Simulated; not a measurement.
**Band structure of InRh**

```
CELL_PARAMETERS angstrom
3.19600 0.00000 0.00000
0.00000 3.19600 0.00000
0.00000 0.00000 3.19600
ATOMIC_POSITIONS crystal
In 0.50000 0.50000 0.50000
Rh 0.00000 0.00000 0.00000
```

Atom numbers follow the list: In1, Rh2.

The cell comes from COD entry 1539275, which wasn't checked; take it as a given geometry.

No spin–orbit coupling, which matters for the heavy atoms here.

All numbers below come from DFT, PBE, all-electron LAPW, scalar-relativistic.

Numerical set-up: a Γ-centred 10×10×10 k mesh, Fermi–Dirac smearing of 0.03 eV, basis error target 1 meV/atom, no spin polarisation.

Points in fractions of the reciprocal vectors of this cell: Γ (0, 0, 0), X (0, 0.5, 0), M (0.5, 0.5, 0), R (0.5, 0.5, 0.5). The path joins them by straight lines in the order Γ–X–M–Γ–R–X–R–M; legs that retrace an earlier one aren't tabulated. Energies are in eV from the Fermi level.

**Question.** Is there a gap?

**Answer.** none: bands cross the Fermi level, a metal.

**Question.** List the levels between -20 and 5.5 eV at the symmetry points.

**Answer.** 
Γ: -15.08 (×2), -14.57 (×3), -10.49, -3.43 (×2), -1.27 (×3), 4.56 (×3)
X: -15.00, -14.69 (×2), -14.65, -14.53, -6.69, -6.21, -3.44, -2.67 (×2), -1.39, 0.01
M: -15.01, -14.85, -14.75 (×2), -14.32, -6.25, -3.05, -2.37 (×2), -1.84 (×2), -0.56, 2.89, 3.61
R: -14.89 (×3), -14.31 (×2), -4.83 (×3), -0.50 (×2), 0.27, 4.25 (×3)

Run time: the run behind this (2 atoms in its input) took 41 s (wall time) on one thread (processor not recorded). The program was a development build.
